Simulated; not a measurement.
LuN: the effect of target pressure

The system is LuN.

```xyz
2
Lattice="0.0000 2.3830 2.3830 2.3830 0.0000 2.3830 2.3830 2.3830 0.0000" Properties=species:S:1:pos:R:3 pbc="T T T"
Lu    0.0000    0.0000    0.0000
N     2.3830    2.3830    2.3830
```

Alike in all runs:

| Quantity | Value |
| --- | --- |
| Program | unnamed code |
| Task | relaxation of cell and atoms |
| Functional | PBEsol |
| Potentials or basis | all-electron LAPW, scalar-relativistic |
| Basis error allowed | 0.001 eV/atom |
| k mesh | 10 × 10 × 10 |
| Occupations | fermi-dirac, width 0.05 eV |
| Spin | no spin polarisation |

Each run relaxes the cell or the atoms first.

| target pressure | relaxed volume (Å³/atom) |
| --- | --- |
| 0 GPa | ? |
| 5 GPa | 12.66 |
| 10 GPa | 12.36 |
| 20 GPa | 11.86 |
| 30 GPa | 11.44 |

Q: What does the run with target pressure 0 GPa give?

A: Relaxed volume 12.99 Å³/atom.

Worked out: In Murnaghan's law V^(-B') rises as a straight line in P. The other rows fit best with B' = 3.9, V0 = 12.99 Å³/atom and B0 = 182 GPa, which gives 12.99 Å³/atom at 0 GPa, against the run's 12.99.

Caveats: the volume moved by over 15 % (some runs).

Timing: 5 timed runs behind this (PBEsol cell relaxation; inputs of 2 atoms) needed 30 to 37 s of wall time each (median 35 s), on one thread of AMD EPYC 7R13 (Zen 3). Launch command: `dft run input.yaml --threads 1 --pin off --max-ram 3072MiB --backend cpu --events-out ev --progress --plain --runs-dir out`. The hosts were shared with other jobs. The program was a development build.
